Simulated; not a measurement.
Band structure of YAu

```
Y Au
1.0
     3.58665    0.00000    0.00000
     0.00000    3.58665    0.00000
     0.00000    0.00000    3.58665
Y Au
1 1
Cartesian
  1.7933 1.7933 1.7933
  0.0000 0.0000 0.0000
```

Atoms are numbered in the order listed.

The cell is the one relaxed in the Materials Project (mp-11261), not relaxed further here; entries there can be hypothetical.

No spin–orbit coupling, which matters for the heavy atoms here.

Theory: DFT, PBE, all-electron LAPW, scalar-relativistic.

Numerical set-up: a Γ-centred 10×10×10 k mesh, Fermi–Dirac smearing of 0.03 eV, basis error target 0.25 meV/atom, no spin polarisation.

Points in fractions of the reciprocal vectors of this cell: Γ (0, 0, 0), X (0, 0.5, 0), M (0.5, 0.5, 0), R (0.5, 0.5, 0.5). The path joins them by straight lines in the order Γ–X–M–Γ–R–X–R–M; legs that retrace an earlier one aren't tabulated. Energies are in eV from the Fermi level.

Metal or insulator at this level of theory?

No gap opens: metallic or semimetallic.

Tabulate bands 26 to 33, counted from the lowest band of the run, along the path.


```tsv
k (1/Å)	point	band 26	band 27	band 28	band 29	band 30	band 31	band 32	band 33
0.00	Γ	-5.57	-4.38	-4.38	-4.38	0.88	0.88	4.35	4.35
0.22		-5.44	-4.41	-4.41	-4.36	0.76	0.85	3.39	3.39
0.44		-5.09	-4.47	-4.47	-4.31	0.20	0.46	2.30	2.30
0.66		-4.52	-4.52	-4.43	-4.25	-1.39	0.15	1.60	1.60
0.88	X	-4.55	-4.55	-4.23	-3.28	-2.96	0.02	1.36	1.36
1.09		-4.82	-4.60	-4.34	-3.00	-2.80	0.28	1.34	1.65
1.31		-4.73	-4.60	-4.53	-3.05	-1.77	0.93	1.13	2.40
1.53		-4.86	-4.82	-3.93	-2.95	-0.57	0.59	1.44	3.24
1.75	M	-4.91	-4.91	-3.71	-2.75	0.19	0.19	1.38	3.65
2.06		-4.83	-4.72	-4.06	-3.39	-0.38	0.43	1.49	2.97
2.37		-4.77	-4.65	-4.46	-4.41	0.03	0.73	1.23	2.34
2.68		-5.35	-4.46	-4.44	-4.33	0.72	0.85	2.47	2.99
2.99	Γ	-5.57	-4.38	-4.38	-4.38	0.88	0.88	4.35	4.35
3.37		-5.30	-4.49	-4.49	-4.34	0.80	0.80	1.99	3.21
3.75		-4.74	-4.72	-4.72	-4.66	0.54	0.54	1.71	2.32
4.13		-4.92	-4.10	-4.10	-3.28	-0.86	-0.86	2.48	3.69
4.51	R	-4.95	-3.68	-3.68	-1.71	-1.71	-1.71	-0.05	5.30
4.82		-4.93	-4.11	-3.94	-2.70	-1.38	-1.03	2.02	3.74
5.13		-4.83	-4.68	-4.57	-3.04	-1.41	0.14	1.92	3.39
5.44		-4.95	-4.65	-4.43	-3.02	-2.48	0.55	1.05	2.17
5.75	X	-4.55	-4.55	-4.23	-3.28	-2.96	0.02	1.36	1.36
6.99	R	-4.95	-3.68	-3.68	-1.71	-1.71	-1.71	-0.05	5.30
7.20		-4.95	-4.07	-3.68	-2.24	-1.50	-1.50	1.21	4.05
7.42		-4.94	-4.89	-3.69	-2.58	-0.93	-0.93	2.59	3.35
7.64		-4.92	-4.92	-3.70	-2.71	-0.20	-0.20	1.68	4.15
7.86	M	-4.91	-4.91	-3.71	-2.75	0.19	0.19	1.38	3.65
```

Time and hardware: the run behind this (2 atoms in its input) took 16 s on one thread (processor not recorded). Command: `dft run input.yaml --threads 1 --pin off --max-ram 2048MiB --backend cpu --events-out ev --progress --plain --runs-dir out`. The program was a development build.
